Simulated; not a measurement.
**CuNiAu: single point with PBEsol**

CuNiAu:

```
CELL_PARAMETERS angstrom
2.74582 0.00000 0.00000
-1.37291 2.37795 0.00000
0.00000 0.00000 6.34098
ATOMIC_POSITIONS crystal
Au 0.33333 0.66667 0.99786
Cu 0.00000 0.00000 0.35092
Ni 0.66667 0.33333 0.65122
```

The cell comes from a database or a generator and needn't be the stable form of this composition.

| Item | Value |
| --- | --- |
| Program | unnamed code |
| Task | single point |
| Functional | PBEsol |
| Potentials or basis | built-in PAW |
| Cutoff | 420 eV (not typed: the program's choice for these potentials) |
| k mesh | 9 × 9 × 4 |
| Occupations | fermi-dirac, width 0.05 eV |
| Spin | collinear spin, ferromagnetic start |
| Starting moments | [0.0, 0.9, 1.5] μB |
| Fixed moment | 2.4 μB |

* Pressure: -1.7 GPa
* Largest force: 0.039 eV/Å
* Net moment: 2.40 μB per cell
* Absolute moment: 2.40 μB per cell
* Site moments: Au +0.34; Cu +0.37; Ni +1.36 μB

Forces on the atoms (eV/Å):
```
Au   0.000  0.000  0.039
Cu   0.000  0.000 -0.013
Ni   0.000  0.000 -0.026
```

Stress tensor (GPa, compression positive):
```
-1.96  0.00  0.00
 0.00 -1.96  0.00
 0.00  0.00 -1.10
```

Run time: 23 s on 2 threads of Intel(R) Xeon(R) Processor @ 2.50GHz (Skylake/Cascade Lake), on a shared host, peak memory 0.43 GiB.

Caveat: the total moment is fixed, so each spin has its own Fermi level; the PAW data sets come from PBE, with cores solved anew for the run's functional, which leaves a small shift of forces and pressure; the thresholds are loose for stress. Spin-orbit coupling is left out, which matters for the levels of Au.
